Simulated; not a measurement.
Level of theory: DFT PBE, scalar-relativistic, plane waves, PAW. Settings: cutoff 420 eV, Γ-centred meshes spaced at most about 0.3 Å⁻¹, and about 0.25 Å⁻¹ or finer for metals (2π included), Gaussian smearing. No spin polarisation.

Each guess is relaxed in cell and atoms at zero pressure, on a coarse mesh first where it starts far from rest and then on a converged one. The steps can't lower the symmetry of the start, but it can rise. Energies are static (0 K, no zero-point motion).

Two unrelaxed guesses for Ti2Ag:

A.

```yaml
crystal:
  lattice:
    - [3.22091, 0.00000, 0.00000]
    - [-1.61045, 2.78939, 0.00000]
    - [0.00000, 0.00000, 5.90555]
  atoms:
    - { symbol: Ti, position: [0.00000, 0.00000, 0.33764] }
    - { symbol: Ti, position: [0.00000, 0.00000, 0.66236] }
    - { symbol: Ag, position: [0.00000, 0.00000, 0.00000] }
```

B.

```yaml
crystal:
  lattice:
    - [-2.96256, 2.96256, 2.41828]
    - [2.96256, -2.96256, 2.41828]
    - [2.96256, 2.96256, -2.41828]
  atoms:
    - { symbol: Ti, position: [0.15900, 0.65900, 0.81800] }
    - { symbol: Ti, position: [0.65900, 0.84100, 0.50000] }
    - { symbol: Ti, position: [0.84100, 0.34100, 0.18200] }
    - { symbol: Ti, position: [0.34100, 0.15900, 0.50000] }
    - { symbol: Ag, position: [0.75000, 0.75000, 0.00000] }
    - { symbol: Ag, position: [0.25000, 0.25000, 0.00000] }
```

Question: Do they relax into the same structure? If not, which is lower?

Answer: No. B ends lower, by 216 meV/atom. A: P6/mmm at 17.7 Å³/atom → P6/mmm at 18.4 Å³/atom; B: I4/mcm at 14.1 Å³/atom → I4/mcm at 18.0 Å³/atom. Counting all near atoms (those within 1.25 times the shortest distance at each site; a plus sign parts nearer from farther groups), the end of A has Ti 8, Ag 8 and the end of B has Ti 5+6, Ag 10. End of A. Conventional cell: a = 2.780 Å, c = 8.259 Å. Around Ti lie 7 Ti at 2.75–2.78 Å and 1 Ag at 2.76 Å; Ag is surrounded by 2 Ti at 2.76 Å and 6 Ag at 2.78 Å. End of B. Conventional cell: a = 6.444 Å, c = 5.197 Å. Ti has 1 Ti at 2.65 Å, 4 Ag at 2.79 Å, 6 Ti at 3.20–3.22 Å and 4 Ti at 3.49 Å; Ag has 2 Ag at 2.60 Å and 8 Ti at 2.79 Å.

Ends held by symmetry can be saddle points. Neither end is the lowest form computed: that has Ti and Ag ordered on fcc sites, space group I4/mmm (No. 139), is reached from a Materials Project cell and lies 0.31 eV/atom below the better end. Even the lowest of the cells shown lies +0.24 eV/atom against the elements. Some types were kept out of the candidates beforehand, so the set may lack a known form.
